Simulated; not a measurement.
Ca on a Ga site in GaAs

Computed with a plane-wave PAW code (scalar-relativistic, PAW set soft_2): PBEsol, collinear spin where a state has unpaired electrons to hold, 420 eV cutoff, k-mesh 2×2×2 shifted by half a step.

The relaxed host crystal (Kohn–Sham gap 0.43 eV over the whole zone):

```
Ga As
1.0
     0.00000    2.82893    2.82893
     2.82893    0.00000    2.82893
     2.82893    2.82893    0.00000
Ga As
1 1
Direct
  0.00000 0.00000 0.00000
  0.25000 0.25000 0.25000
```

Supercell of 32 atoms, rows of the matrix [[-1,-1,3],[-1,-1,-1],[3,-1,-1]] times the cell vectors; Ca on a Ga site at (0.000, 0.000, 0.000) in fractions of the cell above. Atoms are relaxed at the host's cell; charged cells sit in a uniform background.

The defect was relaxed in the charges 0, -1. Distances from the Ca atom (Å), by shell of the perfect crystal:

| shell | perfect crystal | state A | state B |
| --- | --- | --- | --- |
| 4 As | 2.45 | 2.70 | 2.74 |

| state | moment of the cell (μB) | moment on Ca (μB) | gap of the cell on the mesh (eV) | carriers |
| --- | --- | --- | --- | --- |
| A | 0.00 | 0.00 | 1.70 | none in the bands |
| B | 1.00 | 0.04 | 0.00 | in a band of the host or near its edge |

On this mesh the host's own supercell has a gap of 2.03 eV.

Which state has which charge?

A has charge -1; B has charge 0.

At charge 0 a carrier lies in a band of the host or at its edge (levels aligned by the semicore states), so it isn't shown to be bound to the defect (semilocal functionals spread carriers too far and can miss a bound one), and no level is taken from that state.

No formation energy is given for the neutral state, since the neutral cell holds a carrier in a band.

No transition between neighbouring charges can be given. At the valence band top the charges 0 and -1 tie once band filling is counted. Lowest charge for a Fermi level at mid gap: -1, at the conduction band bottom: -1 (among the charges 0, -1). With the Fermi level at the valence band top the state -1 costs 0.71 eV, and 0.50 eV with the Fermi level at mid gap, which lies 0.21 eV above the valence band top; atoms are taken from and to the elements' standard states.

Relaxed cell at charge -1:

```
GaAs Ca_Ga charge -1
1.0
     5.6579    5.6579   -5.6579
    -5.6579   -5.6579   -5.6579
    -5.6579    5.6579    5.6579
Ca Ga As
1 15 16
Direct
  0.2500 0.5000 0.2500
  0.5010 0.2444 0.2500
  0.7500 0.0000 0.2500
  0.7500 0.5000 0.7500
  0.9944 0.5000 0.5010
  0.2500 0.2444 0.5010
  0.5056 0.0067 0.5056
  0.7567 0.7556 0.5056
  0.9944 0.7510 0.2500
  0.5010 0.5000 0.9944
  0.7433 0.2490 0.9990
  0.9990 0.2490 0.7433
  0.2500 0.0000 0.7500
  0.5056 0.7556 0.7567
  0.9990 0.9933 0.9990
  0.2500 0.7510 0.9944
  0.2500 0.5000 0.9740
  0.4950 0.2482 0.9982
  0.7532 0.0032 0.0050
  0.7468 0.5000 0.5018
  0.9740 0.5000 0.2500
  0.2500 0.2240 0.2500
  0.5018 0.9968 0.2500
  0.7468 0.7518 0.2500
  0.9982 0.7450 0.9982
  0.5018 0.5000 0.7468
  0.7532 0.2550 0.7532
  0.9982 0.2482 0.4950
  0.2500 0.9968 0.5018
  0.5260 0.7760 0.5260
  0.0050 0.0032 0.7532
  0.2500 0.7518 0.7468
```

Caveats: semilocal functionals make gaps too small, which shifts levels too; small supercell, so energies and levels can be off by tenths of an eV; the atoms kept the symmetry of the start, so a distorted state could lie lower; the program doubts the potential alignment, as is usual in cells this small.

Run times: 6 of the runs behind this needed 1.2 s to 1.9 min of wall time each (median 8 s), on 8 threads of Arm Neoverse V1. Among them: PBEsol cell relaxation (2 atoms), 2.5 s; PBEsol phonon run, 7.3 s; PBEsol single point (32 atoms), 8.7 s; PBEsol relaxation (2 runs, 32 atoms), 40 s to 1.9 min each. Launch command: `dft run input.yaml --threads 8 --pin off --max-ram 16384MiB --backend cpu --events-out ev --progress --plain --runs-dir out`. Each time covers all that its run computed. The machines were shared with other jobs. The program was a development build.
